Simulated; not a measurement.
TiAu across functionals

```xyz
2
Lattice="3.2540 0.0000 0.0000 0.0000 3.2540 0.0000 0.0000 0.0000 3.2540" Properties=species:S:1:pos:R:3 pbc="T T T"
Ti    1.6270    1.6270    1.6270
Au    0.0000    0.0000    0.0000
```

Atom numbers follow the list: Ti1, Au2.

The conventional cell has a = 3.254 Å, b = 3.254 Å, c = 3.254 Å, α = 90.00°, β = 90.00°, γ = 90.00°. Ti (atom 1) has 8 Au at 2.82 Å as nearest neighbours. Au (atom 2) has 8 Ti at 2.82 Å as nearest neighbours.

The cell is COD entry 1510312, as deposited and not checked against the literature; nothing was relaxed.

Spin polarisation is left out, and whether a magnetic state lies lower isn't shown here.

No spin–orbit coupling, which matters for the heavy atoms here.

One fixed cell is solved with several functionals by full-potential LAPW, scalar-relativistically. A positive pressure means that the functional wants a larger cell.

Settings: a Γ-centred 10×10×10 k mesh, Fermi–Dirac smearing of 0.08 eV, basis error target 1 meV/atom, no spin polarisation.

```tsv
setting	P (GPa)	lowest level at Γ above −25 eV, from the valence-band top or, without a gap, the Fermi level (eV)
PBE	1.41	-8.65
LDA	?	-8.66
PBEsol	-4.79	-8.69
r²SCAN	-1.55	?
```

Q: Fill in "P (GPa)" for the row "LDA".

A: -8.96.

Q: Fill in "lowest level at Γ above −25 eV, from the valence-band top or, without a gap, the Fermi level (eV)" for the row "r²SCAN".

A: -9.16.

Timing: 4 timed runs behind this (inputs of 2 atoms) took 12 to 30 s of wall time each, on one thread of AMD EPYC 7R13 (Zen 3), where recorded. Launch command: `dft run input.yaml --threads 1 --pin off --max-ram 2048MiB --backend cpu --events-out ev --progress --plain --runs-dir out`. Some hosts were shared, and the program was a development build.
